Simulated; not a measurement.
Runs of the program on Ga2O3. The typed cell holds 10 atoms: a = 5.322 Å, b = 5.322 Å, c = 5.322 Å, α = 55.82°, β = 55.82°, γ = 55.82°.

```csv
task,level,cell,cutoff (eV),points for each segment of the path,gap on the mesh (eV),pressure (GPa),relaxed volume (Å³/atom),largest force (eV/Å)
relaxation of cell and atoms,BLYP+D3(BJ),relaxed,420,-,2.57,0.0,9.97,-
relaxation of cell and atoms,PBEsol,relaxed,420,-,2.70,0.0,(a),-
relaxation of cell and atoms,PBEsol+D3(BJ),relaxed,420,-,2.85,0.0,(d),-
relaxation of cell and atoms,LDA,relaxed,420,-,3.04,0.0,9.41,-
band structure,LDA,as given,420,10,1.75,5.9,-,(c)
band structure,r2SCAN,as given,500,10,2.42,(b),-,6.86
```

Alike in all rows: potentials or basis built-in PAW; no spin polarisation; k mesh 7 × 7 × 7; smearing fermi-dirac 0.05 eV.

**Question.** Fill in the values left out.

**Answer.** (a) 9.71; (b) 11.9; (c) 6.30; (d) 9.57.

Caveats: the PAW data sets come from PBE, with cores solved anew for the run's functional, which leaves a small shift of forces and pressure; odd divisions of the mesh miss points on the zone boundary, where band edges often lie, so the gap on the mesh can be too wide (some runs); the plane-wave basis is chosen anew once the cell has moved, so the energies of steps on either side of that aren't comparable (some runs); forces of over 1 eV/Å show positions far from the minimum, so gaps and moduli don't describe the material at rest (some runs); the potentials were made for another functional, which shifts forces and pressure (some runs).

A k mesh can miss the band edges, and the runs leave out spin-orbit coupling on Ga.

Not every run made on this cell is shown here.

Wall-clock times with 10 atoms in the input: LDA band structure, 55 s; r2SCAN band structure, 2.7 min; BLYP+D3(BJ) cell relaxation, 3.8 min; PBEsol cell relaxation, 4 min; PBEsol+D3(BJ) cell relaxation, 6.3 min; LDA cell relaxation, 6.6 min. They ran on 4 threads of Arm Neoverse V2 or Intel Xeon at 2.5 GHz (Skylake/Cascade Lake). This isn't a like-for-like benchmark. The hosts were shared, so the times are rough. The program was a development build.
